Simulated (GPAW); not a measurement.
# CuS (Fm-3m) in GPAW: convergence with density grid spacing (A)

Aim: find how far density grid spacing (A) must go before the results for CuS settle, at PBEsol. This setting moves, with any that are tied to it; all else stays.

Program: GPAW 26.7.0. These are calculated values, not measurements. Logs are shortened: lines on timing, memory, paths and dates and some standing lists are left out, and cuts for length are marked. The log counts tension as positive stress, the text compression.

## 1. The crystal as given

It takes space group Fm-3m (No. 225, cubic). The conventional cell has a = 4.880 Å, b = 4.880 Å, c = 4.880 Å, α = 90.00°, β = 90.00°, γ = 90.00°. Around Cu (site symmetry m-3m) lie 6 S at 2.44 Å. Around S (site symmetry m-3m) lie 6 Cu at 2.44 Å.

Measurements of this composition are mostly on another form, of space group No. 194.

## 2. With density grid spacing (A) 0.24

Contents of run.py:

```python
from ase.dft.bandgap import bandgap
from ase.io import read, write
from ase.units import GPa
from gpaw import GPAW, PW, setup_paths

setup_paths.insert(0, '.')

atoms = read('POSCAR')

calc = GPAW(mode=PW(600),
            h=0.24,
            xc='PBEsol',
            kpts={'size': (9, 9, 9), 'gamma': True},
            occupations={'name': 'fermi-dirac', 'width': 0.05},
            nbands=19,
            convergence={'density': 1e-05, 'energy': 1e-05},
            maxiter=100,
            txt='gpaw.txt')
atoms.calc = calc
energy = atoms.get_potential_energy()
forces = atoms.get_forces()
stress = atoms.get_stress()
calc.write('gs.gpw')
write('result.traj', atoms)
print(f'Energy: {energy:.6f} eV')
print('Forces (eV/A):')
print(forces.round(4))
print('Stress (GPa):', (stress / GPa).round(3))
print('Fermi level:', round(calc.get_fermi_level(), 4), 'eV')
print(f'Gap: {bandgap(calc)[0]:.4f} eV, direct: {bandgap(calc, direct=True)[0]:.4f} eV')
```

Contents of POSCAR:

```
CuS
1.0
    0.0000000000      2.4399030000      2.4399030000
    2.4399030000      0.0000000000      2.4399030000
    2.4399030000      2.4399030000      0.0000000000
Cu S
1 1
Direct
    0.0000000000      0.0000000000      0.0000000000
    0.5000000000      0.5000000000      0.5000000000
```

Potentials or basis: PAW data sets generated in the run's folder for this functional, pw.

On the command line:

```bash
$ gpaw-setup -f PBEsol Cu S
$ OMP_NUM_THREADS=1 python run.py
```

gpaw.txt:

```text
__  _  _
 | _ |_)|_||  |
 |__||  | ||/\| - 26.7.0

Input parameters:
  mode=PW(ecut=600.0),
  convergence={'density': 1e-05, 'energy': 1e-05},
  h=0.24,
  kpts=MonkhorstPack(size=(9, 9, 9), gamma=True),
  maxiter=100,
  nbands=19,
  occupations=Occupations(name='fermi-dirac', width=0.05),
  xc=XC(name='PBEsol')

Diagonalizing LCAO Hamiltonian
Converting LCAO to pw mode

               S

       Cu

Atoms  # Å, Bohr magnetons
|   | symbol |        x |        y |        z |    initial magnetic moments |
|---|--------|----------|----------|----------|-----------------------------|
| 0 |     Cu | 0.000000 | 0.000000 | 0.000000 | ( 0.0000,  0.0000,  0.0000) |
| 1 |      S | 2.439903 | 2.439903 | 2.439903 | ( 0.0000,  0.0000,  0.0000) |

Unit cell  # Å
| periodic |        x |        y |        z |  lengths |    angles |
|----------|----------|----------|----------|----------|-----------|
|      yes | 0.000000 | 2.439903 | 2.439903 | 3.450544 | 60.000000 |
|      yes | 2.439903 | 0.000000 | 2.439903 | 3.450544 | 60.000000 |
|      yes | 2.439903 | 2.439903 | 0.000000 | 3.450544 | 60.000000 |

Number of symmetries: 48
Symmetry operations  # r_c * U_cc + t_c -> r_c
|    | kind |            matrix            |
|----|------|------------------------------|
|  0 |  σ   |  1, 0, 0,  1, 0,-1,  1,-1, 0 |
|  1 |  C2  |  1, 0, 0,  1,-1, 0,  1, 0,-1 |
|  2 |  E   |  1, 0, 0,  0, 1, 0,  0, 0, 1 |
|  3 |  σ   |  1, 0, 0,  0, 0, 1,  0, 1, 0 |
|  4 |  C4  |  1, 0,-1,  1, 0, 0,  1,-1, 0 |
|  5 |  S6  |  1, 0,-1,  1,-1, 0,  1, 0, 0 |
|  6 |  σ   |  1, 0,-1,  0, 1,-1,  0, 0,-1 |
|  7 |  C3  |  1, 0,-1,  0, 0,-1,  0, 1,-1 |
|  8 |  S6  |  1,-1, 0,  1, 0, 0,  1, 0,-1 |
|  9 |  C4  |  1,-1, 0,  1, 0,-1,  1, 0, 0 |
| 10 |  C3  |  1,-1, 0,  0,-1, 1,  0,-1, 0 |
| 11 |  σ   |  1,-1, 0,  0,-1, 0,  0,-1, 1 |
| 12 |  σ   |  0, 1, 0,  1, 0, 0,  0, 0, 1 |
| 13 |  C4  |  0, 1, 0,  0, 1,-1, -1, 1, 0 |
| 14 |  C3  |  0, 1, 0,  0, 0, 1,  1, 0, 0 |
| 15 |  S6  |  0, 1, 0, -1, 1, 0,  0, 1,-1 |
| 16 |  C2  |  0, 1,-1,  1, 0,-1,  0, 0,-1 |
| 17 |  σ   |  0, 1,-1,  0, 1, 0, -1, 1, 0 |
| 18 |  S4  |  0, 1,-1,  0, 0,-1,  1, 0,-1 |
| 19 |  C4  |  0, 1,-1, -1, 1, 0,  0, 1, 0 |
| 20 |  C3  |  0, 0, 1,  1, 0, 0,  0, 1, 0 |
| 21 |  σ   |  0, 0, 1,  0, 1, 0,  1, 0, 0 |
| 22 |  S6  |  0, 0, 1,  0,-1, 1, -1, 0, 1 |
| 23 |  C4  |  0, 0, 1, -1, 0, 1,  0,-1, 1 |
| 24 |  S4  |  0, 0,-1,  1, 0,-1,  0, 1,-1 |
| 25 |  C3  |  0, 0,-1,  0, 1,-1,  1, 0,-1 |
| 26 |  C2  |  0, 0,-1,  0,-1, 0, -1, 0, 0 |
| 27 |  S6  |  0, 0,-1, -1, 0, 0,  0,-1, 0 |
| 28 |  S4  |  0,-1, 1,  1,-1, 0,  0,-1, 0 |
| 29 |  C4  |  0,-1, 1,  0, 0, 1, -1, 0, 1 |
| 30 |  C2  |  0,-1, 1,  0,-1, 0,  1,-1, 0 |
| 31 |  σ   |  0,-1, 1, -1, 0, 1,  0, 0, 1 |
| 32 |  C3  |  0,-1, 0,  1,-1, 0,  0,-1, 1 |
| 33 |  S6  |  0,-1, 0,  0, 0,-1, -1, 0, 0 |
| 34 |  S4  |  0,-1, 0,  0,-1, 1,  1,-1, 0 |
| 35 |  C2  |  0,-1, 0, -1, 0, 0,  0, 0,-1 |
| 36 |  C2  | -1, 1, 0,  0, 1, 0,  0, 1,-1 |
| 37 |  S6  | -1, 1, 0,  0, 1,-1,  0, 1, 0 |
| 38 |  S4  | -1, 1, 0, -1, 0, 1, -1, 0, 0 |
| 39 |  C3  | -1, 1, 0, -1, 0, 0, -1, 0, 1 |
| 40 |  S6  | -1, 0, 1,  0, 0, 1,  0,-1, 1 |
| 41 |  C2  | -1, 0, 1,  0,-1, 1,  0, 0, 1 |
| 42 |  C3  | -1, 0, 1, -1, 1, 0, -1, 0, 0 |
| 43 |  S4  | -1, 0, 1, -1, 0, 0, -1, 1, 0 |
| 44 |  C2  | -1, 0, 0,  0, 0,-1,  0,-1, 0 |
| 45 |  i   | -1, 0, 0,  0,-1, 0,  0, 0,-1 |
| 46 |  σ   | -1, 0, 0, -1, 1, 0, -1, 0, 1 |
| 47 |  C2  | -1, 0, 0, -1, 0, 1, -1, 1, 0 |

BZ-sampling:
  Number of BZ points: 729
  Number of IBZ points: 35

  Monkhorst-Pack size: [9, 9, 9]
  Monkhorst-Pack shift: [0, 0, 0]

K-points  # in reciprocal-cell coordinates
|     |                                coordinates |     weight |
|-----|--------------------------------------------|------------|
|   0 | (  0.00000000,   0.00000000,   0.00000000) | 0.00137174 |
|   1 | (  0.11111111,   0.11111111,   0.00000000) | 0.00823045 |
|   2 | (  0.11111111,   0.11111111,   0.11111111) | 0.01097394 |
|   3 | (  0.22222222,   0.11111111,   0.11111111) | 0.01646091 |
|   4 | (  0.22222222,   0.22222222,   0.00000000) | 0.00823045 |
|   5 | (  0.22222222,   0.22222222,   0.11111111) | 0.03292181 |
|   6 | (  0.22222222,   0.22222222,   0.22222222) | 0.01097394 |
|   7 | (  0.33333333,   0.22222222,   0.11111111) | 0.03292181 |
|   8 | (  0.33333333,   0.22222222,   0.22222222) | 0.03292181 |
|   9 | (  0.33333333,   0.33333333,  -0.33333333) | 0.01646091 |
| ... |                                            |            |
|  34 | (  0.44444444,   0.44444444,   0.44444444) | 0.01097394 |

Plane wave coefficients: 984
Cutoff: 600.0 eV

Spin-components: 1 (collinear spins)
Bands:           19
Projectors:      11
Spin-degeneracy: 2
Datatype:        complex128

Parallelization:
  kpt:    1
  domain: 1
  band:   1

Density:
  Valence electrons: 17.0
  Components: 1
  Grid points: [15 15 15]
  Charge: 0.0  # |e|

Potential:
  Grid points: [15 15 15]

species:
  Cu:
    name:    Copper
    Z:       29.0
    valence: 11
    core:    18
    charge:  0.0  # [|e|]
    compensation charges:
      type: gauss
      rc: 0.33  # [Å]
      lmax: 2
    cutoffs:
      filter: 2.06  # [Å]
      core: 2.43  # [Å]
    projectors
    | kind |    occ | energy [eV] | rcut [Å] |
    |------|--------|-------------|----------|
    |   4s |  1.000 |      -4.607 |    1.164 |
    |   4p |  0.000 |      -0.637 |    1.164 |
    |   3d | 10.000 |      -5.060 |    1.058 |
    |    s |        |      22.604 |    1.164 |
    |    p |        |      26.574 |    1.164 |
    |    d |        |      22.151 |    1.058 |

    Using partial waves for Cu as LCAO basis

  S:
    name:    Sulfur
    Z:       16.0
    valence: 6
    core:    10
    charge:  0.0  # [|e|]
    compensation charges:
      type: gauss
      rc: 0.24  # [Å]
      lmax: 2
    cutoffs:
      filter: 1.77  # [Å]
      core: 1.66  # [Å]
    projectors
    | kind |    occ | energy [eV] | rcut [Å] |
    |------|--------|-------------|----------|
    |   3s |  2.000 |     -17.192 |    0.974 |
    |   3p |  4.000 |      -6.978 |    0.979 |
    |    s |        |      10.020 |    0.974 |
    |    p |        |      20.234 |    0.979 |
    |    d |        |       0.000 |    0.900 |

    Using partial waves for S as LCAO basis

Reference energy: -55824.679820  # eV

eigensolver:
  PPCG
  Converge bands: occupied
  niter=2

density mixing:
  MSR1-Mixer
  Pratt-step length: 0.05
  Maximum mixing coefficient: 0.75
  Old densities: 10
  SVD Regularization: 0.005
  Good broyden scale: 1.0
  Trust region scale: 1.0
  Backstep threshold: 4.0
  History deletion threshold: 6.0
  Fourier metric: weight=20.0, sigma=0.015

occupation numbers:
  Fermi-Dirac:
    width: 0.0500  # eV

poisson solver:
  ecut: 4800.0  # eV

xc functional:
  name: PBEsol with 2 nearest neighbor stencil

convergence criteria:
- Maximum integral of absolute [dens]ity change: 1e-05 electrons / valence electron
- Maximum [total energy] change in last 3 cyles: 1e-05 eV / valence electron
- Maximum integral of absolute [eigenst]ate change: 4e-08 eV^2 / valence electron
maximum number of iterations: 100

SCF iterations
|iter     | |      energy | eigst |  dens |
|---------|-|-------------|-------|-------|
|iter:   1| |  -10.477802 | +0.24 |       |
|iter:   2| |   -9.681459 | -1.86 | -0.94 |
|iter:   3| |   -8.895809 | -1.52 | -1.08 |
|iter:   4| |   -8.884036 | -3.93 | -1.72 |
|iter:   5| |   -8.871390 | -3.74 | -1.83 |
|iter:   6| |   -8.871281 | -5.55 | -2.73 |
|iter:   7| |   -8.871270c| -6.59 | -3.12 |
|iter:   8| |   -8.871272c| -6.82 | -3.59 |
|iter:   9| |   -8.871272c| -8.13c| -4.97 |
|iter:  10| |   -8.871272c| -7.85c| -5.14c|

Converged in 10 steps
Energy contributions relative to reference atoms: (reference = -55824.679820)

Energy contributions:
  Kinetic:          -8.185666
  Coulomb:           5.631658
  Zero:              0.150007
  External:          0.000000
  Xc:               -6.462718
  Entropy:          -0.009108
  Spinorbit:         0.000000
  ----------------------------
  Free energy:      -8.875826
  Extrapolated:     -8.871272

dipole moment: (-10.579426, -10.579426, -10.579426)  # |e|*Ang

Fermi level: 7.350
Eigenvalues  # (at kpt = [0.000, 0.000, 0.000])
| band index |      eig [eV] | occ [0-2] |
|------------|---------------|-----------|
|          0 |        -7.486 |     2.000 |
|          1 |         4.363 |     2.000 |
|          2 |         4.363 |     2.000 |
|          3 |         4.406 |     2.000 |
|          4 |         4.406 |     2.000 |
|          5 |         4.406 |     2.000 |
[... 9 lines left out ...]
|         15 |        20.237 |     0.000 |
|         16 |        21.171 |     0.000 |
|        ... |               |           |
|         18 |        21.171 |     0.000 |

No gap
No difference between direct/indirect transitions

Forces  # eV/Ang
|       x |       y |        z |
|---------|---------|----------|
| 0.00000 | 0.00000 | -0.00000 |  # Cu   0
| 0.00000 | 0.00000 |  0.00000 |  # S    1

Stress tensor  # eV/Ang^3
|         x |         y |        z |
|-----------|-----------|----------|
|  0.027300 | -0.000000 | 0.000000 |
| -0.000000 |  0.027300 | 0.000000 |
|  0.000000 |  0.000000 | 0.027300 |

# Writing to gs.gpw (mode='')
```

Run time: 13 s. Hardware: 1 thread of Arm Neoverse V1, shared host; peak memory 0.14 GiB.

What came out:

```yaml
Free_energy: -8.8758 eV
Pressure: -4.4 GPa
Band_gap_on_the_k_mesh: none (metal or under the smearing width)
```

## 3. With density grid spacing (A) 0.2

run.py, as its differences from that of step 2:

```diff
@@ -10,3 +10,3 @@
 calc = GPAW(mode=PW(600),
-            h=0.24,
+            h=0.2,
             xc='PBEsol',
```

POSCAR is that of step 2.

Potentials or basis: PAW data sets generated in the run's folder for this functional, pw.

On the command line:

```bash
$ gpaw-setup -f PBEsol Cu S
$ OMP_NUM_THREADS=1 python run.py
```

It took 18 s on 1 thread of Arm Neoverse V1, shared host; peak memory 0.15 GiB.

What came out:

| Item | Value |
| --- | --- |
| Free energy | -8.8771 eV |
| Pressure | -4.3 GPa |
| Band gap on the k mesh | none (metal or under the smearing width) |

## 4. With density grid spacing (A) 0.17

run.py, as its differences from that of step 3:

```diff
@@ -10,3 +10,3 @@
 calc = GPAW(mode=PW(600),
-            h=0.2,
+            h=0.17,
             xc='PBEsol',
```

POSCAR is that of step 3.

On the command line:

```bash
$ gpaw-setup -f PBEsol Cu S
$ OMP_NUM_THREADS=1 python run.py
```

Run time: 23 s. Hardware: 1 thread of Arm Neoverse V1, shared host; peak memory 0.15 GiB.

What came out:

```
Free energy            : -8.8769 eV
Pressure               : -4.3 GPa
Band gap on the k mesh : none (metal or under the smearing width)
```

## 5. With density grid spacing (A) 0.15

run.py, as its differences from that of step 4:

```diff
@@ -10,3 +10,3 @@
 calc = GPAW(mode=PW(600),
-            h=0.17,
+            h=0.15,
             xc='PBEsol',
```

POSCAR is that of step 4.

On the command line:

```bash
$ gpaw-setup -f PBEsol Cu S
$ OMP_NUM_THREADS=1 python run.py
```

It took 25 s on 1 thread of Arm Neoverse V1, shared host; peak memory 0.15 GiB.

Results (log left out):

- Free energy: -8.8769 eV
- Pressure: -4.3 GPa
- Band gap on the k mesh: none (metal or under the smearing width)

## 6. With density grid spacing (A) 0.13

run.py, as its differences from that of step 5:

```diff
@@ -10,3 +10,3 @@
 calc = GPAW(mode=PW(600),
-            h=0.15,
+            h=0.13,
             xc='PBEsol',
```

POSCAR is that of step 5.

Potentials or basis: PAW data sets generated in the run's folder for this functional, pw.

On the command line:

```bash
$ gpaw-setup -f PBEsol Cu S
$ OMP_NUM_THREADS=1 python run.py
```

Run time: 33 s. Hardware: 1 thread of Arm Neoverse V1, shared host; peak memory 0.17 GiB.

Results (log left out):

```
Free energy            : -8.8768 eV
Pressure               : -4.3 GPa
Band gap on the k mesh : none (metal or under the smearing width)
```

## 7. With density grid spacing (A) 0.11

run.py, as its differences from that of step 6:

```diff
@@ -10,3 +10,3 @@
 calc = GPAW(mode=PW(600),
-            h=0.13,
+            h=0.11,
             xc='PBEsol',
```

POSCAR is that of step 6.

On the command line:

```bash
$ gpaw-setup -f PBEsol Cu S
$ OMP_NUM_THREADS=1 python run.py
```

Run time: 35 s. Hardware: 1 thread of Arm Neoverse V1, shared host; peak memory 0.19 GiB.

Results (log left out):

- Free energy: -8.8768 eV
- Pressure: -4.3 GPa
- Band gap on the k mesh: none (metal or under the smearing width)

## 8. With density grid spacing (A) 0.09

run.py, as its differences from that of step 7:

```diff
@@ -10,3 +10,3 @@
 calc = GPAW(mode=PW(600),
-            h=0.11,
+            h=0.09,
             xc='PBEsol',
```

POSCAR is that of step 7.

On the command line:

```bash
$ gpaw-setup -f PBEsol Cu S
$ OMP_NUM_THREADS=1 python run.py
```

It took 78 s on 1 thread of Arm Neoverse V1, shared host; peak memory 0.26 GiB.

Results (log left out):

- Free energy: -8.8768 eV
- Pressure: -4.3 GPa
- Band gap on the k mesh: none (metal or under the smearing width)

## 9. Summary

```tsv
density grid spacing (A)	energy less the tightest run, at zero smearing (meV/atom)	pressure (GPa)	SCF cycles	CPU time (s)	peak memory (GiB)
0.24	0.49	-4.37	10	13	0.14
0.2	-0.13	-4.32	10	18	0.15
0.17	-0.05	-4.33	10	23	0.15
0.15	-0.03	-4.33	10	25	0.15
0.13	-0.02	-4.33	10	33	0.17
0.11	-0.01	-4.33	10	35	0.19
0.09	0.00	-4.33	10	78	0.26
```

Against the tightest run, the energy stays within 1 meV/atom from 0.24 on; the pressure stays within 0.1 GPa from 0.24 on. The tightest run that finished is the yardstick and may itself not be fully converged.

Caveats: with these Cu and Au data sets, volumes or pressures lay over 1.5 % or 2 GPa off other programs in two to four cells of ten; the run has no spin polarisation.
